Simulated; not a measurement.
## Computed properties of CdIn₂S₄ (Fd-3m)

Measured values to be reproduced:
- band gap: 2.3 eV (optical gap from diffuse reflectance, bulk microparticles; UV-vis/NIR diffuse reflectance (Kubelka-Munk); powder; Kubelka-Munk absorption-onset gap of a microparticle powder; direct or indirect character not stated in the passage; “Efficient Visible Light Photocatalytic Hydrogen Evolution by Boosting the Interfacial Electron Transfer in Mesoporous Mott–Schottky Heterojunctions of Co2P-Modified …”, 2024, pmc:11192152)

The calculated numbers come from a PAW code. No magnetic order and no zero-point or thermal motion.

Structure: a 14-atom cell of CdIn₂S₄ started from a crystallographic database, at its r2SCAN minimum. Space group Fd-3m (No. 227), cubic; conventional cell a = 10.918 Å, 23.24 Å³ an atom. Cd has 4 S at 2.54 Å; In has 6 S at 2.63 Å; S has 1 Cd at 2.54 Å and 3 In at 2.63 Å.

```cif
data_structure
_symmetry_space_group_name_H-M 'P 1'
_symmetry_Int_Tables_number 1
_cell_length_a 7.7199
_cell_length_b 7.7199
_cell_length_c 7.7199
_cell_angle_alpha 60.000
_cell_angle_beta 60.000
_cell_angle_gamma 60.000
_cell_volume 325.33
loop_
_atom_site_label
_atom_site_type_symbol
_atom_site_fract_x
_atom_site_fract_y
_atom_site_fract_z
_atom_site_occupancy
Cd1 Cd 0.00000 0.00000 0.00000 1
Cd2 Cd 0.25000 0.25000 0.25000 1
In1 In 0.62500 0.62500 0.62500 1
In2 In 0.12500 0.62500 0.62500 1
In3 In 0.62500 0.62500 0.12500 1
In4 In 0.62500 0.12500 0.62500 1
S1 S 0.38451 0.38451 0.38451 1
S2 S 0.40354 0.86549 0.86549 1
S3 S 0.38451 0.38451 0.84646 1
S4 S 0.86549 0.40354 0.86549 1
S5 S 0.84646 0.38451 0.38451 1
S6 S 0.86549 0.86549 0.86549 1
S7 S 0.38451 0.84646 0.38451 1
S8 S 0.86549 0.86549 0.40354 1
```

Relaxed lattice by functional, symmetry kept:

| functional | k mesh | a (Å) | volume (Å³/atom) |
| --- | --- | --- | --- |
| PBE | 4×4×4 | 11.017 | 23.88 |
| r2SCAN | 4×4×4 | 10.918 | 23.24 |
| PBEsol | 4×4×4 | 10.849 | 22.80 |
| LDA | 4×4×4 | 10.745 | 22.15 |

Gaps on the r2SCAN cell, each the least over its mesh and the special points:

| level | k mesh | gap (eV) | kind | edges | least direct gap (eV) | rough cost |
| --- | --- | --- | --- | --- | --- | --- |
| LDA | 4×4×4 | 0.91 | indirect | K–Γ (0.22) → Γ | 1.03 | 27 core-seconds |
| PBE | 4×4×4 | 1.20 | indirect | K–Γ (0.20) → Γ | 1.31 | 70 core-seconds |
| PBE+SOC | 4×4×4 | 1.20 | indirect | K–Γ (0.22) → Γ | 1.30 | 6 core-minutes |
| r2SCAN | 4×4×4 | 1.77 | indirect | K–Γ (0.22) → Γ | 1.89 | 50 core-seconds |
| HSE06 | 2×2×2 | 2.22 | indirect | K–Γ (0.22) → Γ | 2.35 | 7 core-minutes |
| DDH-PBE0 | 2×2×2 | 2.12 | indirect | K–Γ (0.22) → Γ | 2.25 | 12 core-minutes |
| PBE0 | 2×2×2 | 2.90 | indirect | K–Γ (0.22) → Γ | 3.04 | 7 core-minutes |
| r2SCAN0 | 2×2×2 | 3.26 | indirect | K–Γ (0.22) → Γ | 3.40 | 10 core-minutes |

PBE, PBE+SOC: smearing of 0.02 eV; the others have fixed occupations.
Wave cutoffs: 420 eV, 500 eV (r2SCAN, r2SCAN0).
Points off the special ones are mesh points or PBE's searched band edges, reused at the other levels.
Costs come from shared machines and give only the order; PBE's includes the band path. The runs had 4 threads of Arm Neoverse V1 (shared host).

HSE06 gives an indirect gap of 2.22 eV, from K–Γ (0.22 of the way from K) to Γ; the least direct gap is 2.35 eV at Γ. Spin-orbit coupling changes the PBE gap by 0.00 eV, to 1.20 eV.

r2SCAN covers 56 % of the step from PBE to HSE06, while HSE06 needs about 8 times r2SCAN's cost (on a coarser mesh). For gaps to 0.1 eV, spin-orbit coupling (up to 0.01 eV here) can be left out. All these functionals give a gap of the same kind, indirect.

Calculation and measurement side by side:
- Also reported, of a kind that the calculated least gap can't be set against (optical): 2.3 eV.
Measured gaps include zero-point and thermal shifts, optical ones also the exciton binding, and spin-orbit coupling, which only the levels marked +SOC hold. Reports marked as nanostructured, strained, doped, implanted or mixed samples, and transport gaps, were set aside.

The meshes of the hybrids are coarse, so their gaps aren't converged to the digits shown.
